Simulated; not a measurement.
A (001) slab of InAs (P6_3mc (No. 186)), 8 planes, outer planes In (top) and As (bottom), with 8 atoms (In4As4) in a surface cell of A = 15.972 Å², as cut from the bulk:

```
CELL_PARAMETERS angstrom
4.29456 0.00000 0.00000
-2.14728 3.71920 0.00000
0.00000 0.00000 26.47302
ATOMIC_POSITIONS crystal
As 0.33333 0.66667 0.28331
In 0.66667 0.33333 0.31679
As 0.66667 0.33333 0.41661
In 0.33333 0.66667 0.45009
As 0.33333 0.66667 0.54991
In 0.66667 0.33333 0.58339
As 0.66667 0.33333 0.68321
In 0.33333 0.66667 0.71669
```

Computed with an electronic-structure code, DFT PBEsol, scalar-relativistic, plane waves, PAW. Plane waves to 420 eV, a k mesh through Γ of 9×9×1 on the computed 8-atom cell and Gaussian smearing (0.10 eV); no spin polarisation. The cell repeats along c with a dipole correction in the vacuum.

Against the same 8 atoms in the bulk, the slab as cut lies 2.105 eV higher and the relaxed slab 2.054 eV higher.

(1) Work out the surface energy before and after relaxation.

(2) What is the ideal work of this cut, per area?

Answers

(1) The slab has two faces, so γ = (E_slab − N·E_bulk)/(2A), the mean of both. As cut: 2.105/(2 × 15.972) = 0.0659 eV/Å², and 1 eV/Å² = 16.02 J/m², so γ = 1.06 J/m². Relaxed: 2.054/(2 × 15.972) = 0.0643 eV/Å² = 1.03 J/m². Relaxation recovers 2 % of the cost of cutting.

(2) Griffith's ideal work is 2γ: 2.11 J/m² if the new faces stay rigid, 2.06 J/m² if they relax. Other cuts parallel to this plane can cost less. One thickness was run, 8 planes, so γ can still shift with it.

The reference crystal is the wurtzite form of InAs, which isn't its usual structure.

Wall-clock times, where recorded: PBEsol single point (2 runs, 4 to 8 atoms), 24 to 95 s each on one thread of Arm Neoverse N1; PBEsol cell relaxation (4 atoms), 1.7 min on one thread of AMD EPYC 7R43 (Zen 3); PBEsol relaxation (8 atoms), 6.2 min on one thread of Arm Neoverse N1. This isn't a like-for-like benchmark. The hosts were shared with other jobs. The program was a development build.
